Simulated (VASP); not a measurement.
# V (Im-3m) in VASP: further runs, part 2 of 2

VASP 6.6.1. Earlier steps stand in the parts before.

### 8 Equation of state, PBE, collinear spin, ferromagnetic start

No new run: the results of the series are fitted here.

Results:

| Quantity | Value |
| --- | --- |
| Equilibrium volume | 13.48 Å³/atom |
| Bulk modulus | 180 GPa |
| Pressure derivative of the bulk modulus | 3.7 |

Energy against volume, from the lowest point:
| volume (Å³/atom) | energy (meV/atom) |
| --- | --- |
| 13.058 | 7.13 |
| 13.336 | 0.19 |
| 13.613 | 0.00 |
| 13.891 | 5.95 |
| 14.169 | 17.51 |
| 14.447 | 34.13 |
| 14.725 | 55.32 |

### 9 Equation of state, PBEsol, collinear spin, ferromagnetic start, 13.06 Å³/atom (volume scaled by 0.94)

The input, INCAR:

```
PREC = Accurate
ENCUT = 520
EDIFF = 1E-7
ISMEAR = -1
SIGMA = 0.05
LREAL = F
LASPH = T
NELM = 120
ALGO = Normal
ISIF = 2
LWAVE = F
LCHARG = F
ISPIN = 2
MAGMOM = 2
LORBIT = 11
LMAXMIX = 4
GGA = PS
NBANDS = 16
```

The input, KPOINTS:

```
regular mesh
0
Gamma
  12 12 12
```

The input, POSCAR:

```
V
1.0
   -1.4834362237      1.4834362237      1.4834362237
    1.4834362237     -1.4834362237      1.4834362237
    1.4834362237      1.4834362237     -1.4834362237
V
1
Direct
    0.0000000000      0.0000000000      0.0000000000
```

Potentials or basis: VASP PAW PBE potentials, release 64 (V_sv).

Started as:

```
$ cat potpaw_PBE.64/V_sv/POTCAR > POTCAR
$ mpirun -np 1 vasp_std > vasp.out
```

It took 17 s on 1 thread of Intel Xeon 6975P-C (Granite Rapids), shared host; peak memory 0.14 GiB.

It converged, with:

```yaml
Free_energy: -9.6362 eV
Pressure: -1.5 GPa
Band_gap_on_the_k_mesh: none (metal or under the smearing width)
Net_moment: 0.00 μB per cell
Valence_electrons_inside_the_program's_atomic_spheres: V 11.71
```

Caveat: the PAW data sets were made with another functional, which shifts forces and pressure a little.

### 10 Equation of state, PBEsol, collinear spin, ferromagnetic start, 13.34 Å³/atom (volume scaled by 0.96)

INCAR is that of step 9.

KPOINTS is that of step 9.

The input, POSCAR:

```
V
1.0
   -1.4938833019      1.4938833019      1.4938833019
    1.4938833019     -1.4938833019      1.4938833019
    1.4938833019      1.4938833019     -1.4938833019
V
1
Direct
    0.0000000000      0.0000000000      0.0000000000
```

Started as:

```
$ cat potpaw_PBE.64/V_sv/POTCAR > POTCAR
$ mpirun -np 1 vasp_std > vasp.out
```

It took 15 s on 1 thread of Intel Xeon 6975P-C (Granite Rapids), shared host; peak memory 0.14 GiB.

Results (log left out):

```yaml
Free_energy: -9.6304 eV
Pressure: -5.3 GPa
Band_gap_on_the_k_mesh: none (metal or under the smearing width)
Net_moment: 0.00 μB per cell
Valence_electrons_inside_the_program's_atomic_spheres: V 11.68
```

Caveat: the PAW data sets were made with another functional, which shifts forces and pressure a little.

### 11 Equation of state, PBEsol, collinear spin, ferromagnetic start, 13.61 Å³/atom (volume scaled by 0.98)

INCAR is that of step 10.

KPOINTS is that of step 10.

The input, POSCAR:

```
V
1.0
   -1.5041862709      1.5041862709      1.5041862709
    1.5041862709     -1.5041862709      1.5041862709
    1.5041862709      1.5041862709     -1.5041862709
V
1
Direct
    0.0000000000      0.0000000000      0.0000000000
```

Started as:

```
$ cat potpaw_PBE.64/V_sv/POTCAR > POTCAR
$ mpirun -np 1 vasp_std > vasp.out
```

It took 14 s on 1 thread of Intel Xeon 6975P-C (Granite Rapids), shared host; peak memory 0.14 GiB.

Results (log left out):

```yaml
Free_energy: -9.6183 eV
Pressure: -8.7 GPa
Band_gap_on_the_k_mesh: none (metal or under the smearing width)
Net_moment: 0.00 μB per cell
Valence_electrons_inside_the_program's_atomic_spheres: V 11.64
```

Caveat: the PAW data sets were made with another functional, which shifts forces and pressure a little.

### 12 Equation of state, PBEsol, collinear spin, ferromagnetic start, 14.17 Å³/atom (volume scaled by 1.02)

INCAR is that of step 11.

KPOINTS is that of step 11.

The input, POSCAR:

```
V
1.0
   -1.5243791002      1.5243791002      1.5243791002
    1.5243791002     -1.5243791002      1.5243791002
    1.5243791002      1.5243791002     -1.5243791002
V
1
Direct
    0.0000000000      0.0000000000      0.0000000000
```

Potentials or basis: VASP PAW PBE potentials, release 64 (V_sv).

Started as:

```
$ cat potpaw_PBE.64/V_sv/POTCAR > POTCAR
$ mpirun -np 1 vasp_std > vasp.out
```

It took 15 s on 1 thread of Intel Xeon 6975P-C (Granite Rapids), shared host; peak memory 0.14 GiB.

It converged, with:

```
Free energy                                           : -9.5775 eV
Pressure                                              : -14.7 GPa
Band gap on the k mesh                                : none (metal or under the smearing width)
Net moment                                            : 0.00 μB per cell
Valence electrons inside the program's atomic spheres : V 11.57
```

Caveat: the PAW data sets were made with another functional, which shifts forces and pressure a little.

### 13 Equation of state, PBEsol, collinear spin, ferromagnetic start, 14.45 Å³/atom (volume scaled by 1.04)

INCAR is that of step 12.

KPOINTS is that of step 12.

The input, POSCAR:

```
V
1.0
   -1.5342779432      1.5342779432      1.5342779432
    1.5342779432     -1.5342779432      1.5342779432
    1.5342779432      1.5342779432     -1.5342779432
V
1
Direct
    0.0000000000      0.0000000000      0.0000000000
```

Started as:

```
$ cat potpaw_PBE.64/V_sv/POTCAR > POTCAR
$ mpirun -np 1 vasp_std > vasp.out
```

It took 16 s on 1 thread of Intel Xeon 6975P-C (Granite Rapids), shared host; peak memory 0.14 GiB.

It converged, with:

```
Free energy                                           : -9.5499 eV
Pressure                                              : -17.2 GPa
Band gap on the k mesh                                : none (metal or under the smearing width)
Net moment                                            : 0.00 μB per cell
Valence electrons inside the program's atomic spheres : V 11.54
```

Caveat: the PAW data sets were made with another functional, which shifts forces and pressure a little.

### 14 Equation of state, PBEsol, collinear spin, ferromagnetic start, 14.72 Å³/atom (volume scaled by 1.06)

INCAR is that of step 13.

KPOINTS is that of step 13.

The input, POSCAR:

```
V
1.0
   -1.5440506776      1.5440506776      1.5440506776
    1.5440506776     -1.5440506776      1.5440506776
    1.5440506776      1.5440506776     -1.5440506776
V
1
Direct
    0.0000000000      0.0000000000      0.0000000000
```

Started as:

```
$ cat potpaw_PBE.64/V_sv/POTCAR > POTCAR
$ mpirun -np 1 vasp_std > vasp.out
```

It took 16 s on 1 thread of Intel Xeon 6975P-C (Granite Rapids), shared host; peak memory 0.14 GiB.

Results (log left out):

- Free energy: -9.5181 eV
- Pressure: -19.5 GPa
- Band gap on the k mesh: none (metal or under the smearing width)
- Net moment: 0.00 μB per cell
- Valence electrons inside the program's atomic spheres: V 11.52

Caveat: the PAW data sets were made with another functional, which shifts forces and pressure a little.

### 15 Equation of state, PBEsol, collinear spin, ferromagnetic start

Potentials or basis: VASP PAW PBE potentials, release 64 (V_sv).

This step only gathers the single runs of the series.

What came out:

```yaml
Equilibrium_volume: "12.96 Å³/atom (rough: see the caveat)"
Bulk_modulus: 194 GPa (rough)
```

Energy against volume, from the lowest point:
```
volume (Å³/atom)  energy (meV/atom)
          13.058               0.00
          13.336               5.84
          13.613              17.94
          13.891              35.73
          14.169              58.70
          14.447              86.31
          14.725             118.12
```

Caveat: the minimum lies near or beyond the end of the volumes run; the PAW data sets were made with another functional, which shifts forces and pressure a little.
